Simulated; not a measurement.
**BePd: computed DOS**

```xyz
2
Lattice="2.8116 0.0000 0.0000 0.0000 2.8116 0.0000 0.0000 0.0000 2.8116" Properties=species:S:1:pos:R:3 pbc="T T T"
Be    0.0000    0.0000    0.0000
Pd    1.4058    1.4058    1.4058
```

The cell is the one relaxed in the Materials Project (mp-11274), not relaxed further here; entries there can be hypothetical.

Spin polarisation is left out, and whether a magnetic state lies lower isn't shown here.

Computed with DFT, r2SCAN, all-electron LAPW, scalar-relativistic.

Numerical set-up: a Γ-centred 13×13×13 k mesh, Fermi–Dirac smearing of 0.03 eV, basis error target 0.5 meV/atom, no spin polarisation.

States per eV and cell, averaged over 0.4 eV, from -9.8 to 5.2 eV, with energies (bin centres) from the Fermi level; empty bins are left out. The partial columns, the largest 2 alone, are projections on Löwdin-orthogonalised atomic shells (those that the program's projection atoms carry: the occupied ones and, for some elements, an empty d or f shell; other empty shells have no column), summed over atoms of an element. Weights on diffuse s and p shells depend on that basis and aren't pure angular character.

```
E (eV)  total  Pd 4d  Be 2s
  -9.7   0.10   0.00   0.10
  -9.3   0.15   0.00   0.13
  -8.9   0.19   0.01   0.17
  -8.5   0.24   0.02   0.20
  -8.1   0.31   0.05   0.23
  -7.7   0.41   0.11   0.25
  -7.3   0.80   0.40   0.32
  -6.9   2.38   1.69   0.56
  -6.5   0.62   0.48   0.10
  -6.1   0.62   0.55   0.02
  -5.7   2.84   2.50   0.12
  -5.3   3.43   3.09   0.15
  -4.9   1.75   1.64   0.02
  -4.5   0.99   0.92   0.01
  -4.1   2.93   2.75   0.06
  -3.7   1.87   1.74   0.07
  -3.3   3.27   2.97   0.18
  -2.9   2.68   2.38   0.16
  -2.5   1.73   1.42   0.16
  -2.1   0.81   0.50   0.13
  -1.7   0.60   0.37   0.09
  -1.3   0.29   0.11   0.07
  -0.9   0.24   0.07   0.05
  -0.5   0.27   0.08   0.04
  -0.1   0.62   0.17   0.03
   0.3   0.74   0.17   0.03
   0.7   0.64   0.12   0.03
   1.1   0.56   0.08   0.03
   1.5   0.51   0.06   0.02
   1.9   0.47   0.05   0.02
   2.3   0.42   0.03   0.01
   2.7   0.37   0.03   0.01
   3.1   0.34   0.02   0.01
   3.5   0.28   0.01   0.00
   3.9   0.20   0.01   0.00
   4.3   0.15   0.00   0.00
   4.7   0.08   0.00   0.01
   5.1   0.08   0.00   0.01
```

Problem. Which of the resolved shells contributes most within 0.3 eV of the Fermi level?

Solution. Pd 4d, with 26 % of all states there; Be 2s follows with 5 %.

Problem. Where is the centre of the filled Pd 4d states between -14 eV and the top of the filled states?

Solution. -4.41 eV from the Fermi level.

Run time: the run behind this (2 atoms in its input) took 34 s of wall time on one thread (processor not recorded). Launch command: `dft run input.yaml --threads 1 --pin off --max-ram 2048MiB --backend cpu --events-out ev --progress --plain --runs-dir out`. The program was a development build.
